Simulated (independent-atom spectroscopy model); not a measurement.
## X-ray fluorescence of Ba₂BiSbO₆

Material: Ba₂BiSbO₆, density 7.498 g/cm³ (from a cell in the Crystallography Open Database). Calculated with the Sherman equation for a thick sample under monochromatic light: primary fluorescence only, ideal detector. Only a fixed set of main lines is modelled (Kα, Kβ; from Sc Lℓ, Lη, Lα, Lβ1-4,6,15, Lγ1-3; from Gd Mα and Mβ, which are rough), and Siegbahn partners within 80 eV are merged at their weighted mean. Lines under 1 keV or 0.3 % are left out.

Conditions: 17.479 keV photons, incidence 45°, take-off 45° from the surface.

| energy (keV) | assignment | relative intensity | depth (μm) |
| --- | --- | --- | --- |
| 2.422 | Bi Mα1,2 | 2.5 | 0.83 |
| 2.525 | Bi Mβ | 1.6 | 0.91 |
| 3.604 | Sb Lα1,2 | 0.73 | 1.2 |
| 3.844 | Sb Lβ1 | 0.42 | 1.3 |
| 3.915 | Sb Lβ3,4 | 0.32 | 1.4 |
| 4.465 | Ba Lα1,2 | 3.1 | 1.4 |
| 4.827 | Ba Lβ1 | 2.1 | 1.6 |
| 4.897 | Ba Lβ3,4 | 1.3 | 1.7 |
| 5.157 | Ba Lβ2,15 | 0.65 | 1.9 |
| 5.531 | Ba Lγ1 | 0.34 | 1.7 |
| 9.419 | Bi Lℓ | 4.6 | 4.2 |
| 10.731 | Bi Lα2 | 11.2 | 5.4 |
| 10.839 | Bi Lα1 | 100.0 | 5.5 |
| 11.712 | Bi Lη | 2.0 | 6.2 |
| 12.480 | Bi Lβ6 | 1.9 | 6.8 |
| 12.691 | Bi Lβ4 | 6.6 | 7.0 |
| 12.976 | Bi Lβ2,15 | 28.6 | 7.2 |
| 13.024 | Bi Lβ1 | 84.2 | 7.3 |
| 13.211 | Bi Lβ3 | 7.4 | 7.4 |
| 15.248 | Bi Lγ1 | 18.0 | 7.5 |
| 15.582 | Bi Lγ2 | 1.9 | 7.8 |
| 15.709 | Bi Lγ3 | 2.2 | 7.9 |

The depth is the 1/e sampling depth of each line in this geometry.

No peak is listed for O: its lines are not excited, lie outside the range or fall under the cut.
